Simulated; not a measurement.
Ga15BAs16: what a change of scf.convergence.dr2_threshold, basis.ecutwfc, scf.initial_density.chi_scale does

Computed with a plane-wave PAW code (scalar-relativistic, PAW set soft_2): PBE, no spin polarisation, 420 eV cutoff, k-mesh 3×3×3. These are the settings of the reference run.

Cell:

```
cell
1.0
    -5.7460   -5.7460    5.7460
     5.7460    5.7460    5.7460
    -5.7460    5.7460   -5.7460
B Ga As
1 15 16
Direct
  0.2500 0.5000 0.2500
  0.4932 0.5000 0.0033
  0.2500 0.7432 0.0033
  0.7500 0.5000 0.7500
  0.4967 0.7467 0.7399
  0.2500 0.0000 0.7500
  0.0033 0.5000 0.4932
  0.7399 0.7467 0.4967
  0.4967 0.9899 0.4967
  0.2500 0.2533 0.4932
  0.0033 0.7432 0.2500
  0.7500 0.0000 0.2500
  0.4932 0.2533 0.2500
  0.0068 0.0101 0.0068
  0.7601 0.2568 0.0068
  0.0068 0.2568 0.7601
  0.0300 0.2800 0.0300
  0.2500 0.2516 0.7464
  0.0016 0.5000 0.7464
  0.4984 0.2448 0.4984
  0.2500 0.5000 0.4700
  0.9948 0.7484 0.4984
  0.7464 0.2516 0.2500
  0.4700 0.5000 0.2500
  0.2500 0.7200 0.2500
  0.0016 0.9964 0.2500
  0.7464 0.5000 0.0016
  0.4984 0.7484 0.9948
  0.2500 0.9964 0.0016
  0.7536 0.7552 0.7536
  0.5052 0.0036 0.7536
  0.7536 0.0036 0.5052
```

The reference run of this cell is solved again as a single point with these keys changed:

| key | reference run | changed run |
| --- | --- | --- |
| scf.convergence.dr2_threshold | not typed | 1e-08 |
| basis.ecutwfc | 420 | 200 eV |
| scf.initial_density.chi_scale | not typed | 0.0 |

Question: Does this change matter?

Answer: 

| quantity | reference run | changed run |
| --- | --- | --- |
| energy, changed less reference (meV an atom) | 0 | 6204.6 |
| largest force (eV/Å) | 0.02 | 0.19 |
| gap on the mesh (eV) | 0.05 | 0.00 |

The energy moves by 6205 meV an atom (198.55 eV for the cell). It took 11 iterations.

Caveats: a single point, atoms not relaxed again; the changed cutoff lies under the advised one, so the shift is an error of the basis.

Time and hardware: 4 timed runs behind this (inputs of 2 to 32 atoms) needed 2.4 s to 1.7 min of wall time each, on 8 threads of Arm Neoverse V2. Among them: PBE cell relaxation (2 atoms), 2.4 s; PBE single point (32 atoms), 14 s; PBE relaxation (32 atoms), 1.7 min. Launch command: `dft run input.yaml --threads 8 --pin off --max-ram 16384MiB --backend cpu --events-out ev --progress --plain --runs-dir out`. The times give a sense of scale, and aren't a controlled comparison. The hosts were shared, so the times are rough. The program was a development build.
